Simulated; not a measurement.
**AlIr under changes of volume**

One of the cells (13.427 Å³/atom); the others are scaled copies at fixed shape and fractional positions:

```
Ir Al
1.0
     2.99455    0.00000    0.00000
     0.00000    2.99455    0.00000
     0.00000    0.00000    2.99455
Ir Al
1 1
Direct
  0.50000 0.50000 0.50000
  0.00000 0.00000 0.00000
```

The cell comes from a database or a generator and needn't be the stable form of this composition.

| Item | Value |
| --- | --- |
| Program | unnamed code |
| Functional | PBE0 |
| Potentials or basis | built-in PAW |
| Cutoff | 420 eV (not typed: the program's choice for these potentials) |
| k mesh | 6 × 6 × 6 |
| Occupations | fermi-dirac, width 0.05 eV |
| Spin | no spin polarisation |

```tsv
volume (Å³/atom)	energy over the lowest point (meV/atom)	pressure (GPa)
12.621	32.38	15.8
12.890	11.54	9.2
13.158	1.11	3.3
13.427	0.00	-1.9
13.695	7.59	-6.5
13.964	?	?
14.232	43.08	-14.4
```

Q: What does the run at 13.964 Å³/atom give?

A: Energy over the lowest point 22.00 meV/atom; pressure -10.7 GPa.

Worked out: A Birch-Murnaghan fit of order 3 (a polynomial in V^(-2/3)) to the other rows has its minimum at 13.32 Å³/atom with B0 = V·E''(V) = 257 GPa and B' = 5.2. It gives 22.09 meV/atom at 13.964 Å³/atom, against the run's 22.00, and -dE/dV = -10.7 GPa, against -10.7.

Energies are extrapolated to zero smearing.

Caveats: the PAW data sets come from PBE, with cores solved anew for the run's functional, which leaves a small shift of forces and pressure; the thresholds are loose for stress.

Time and hardware: 7 timed runs behind this (PBE0 single point; inputs of 2 atoms) took 9.1 to 16 s of wall time each (median 9.3 s), on one NVIDIA H100 GPU, with 2 threads of AMD EPYC 7R13 (Zen 3). The hosts were shared with other jobs. The program was a development build.
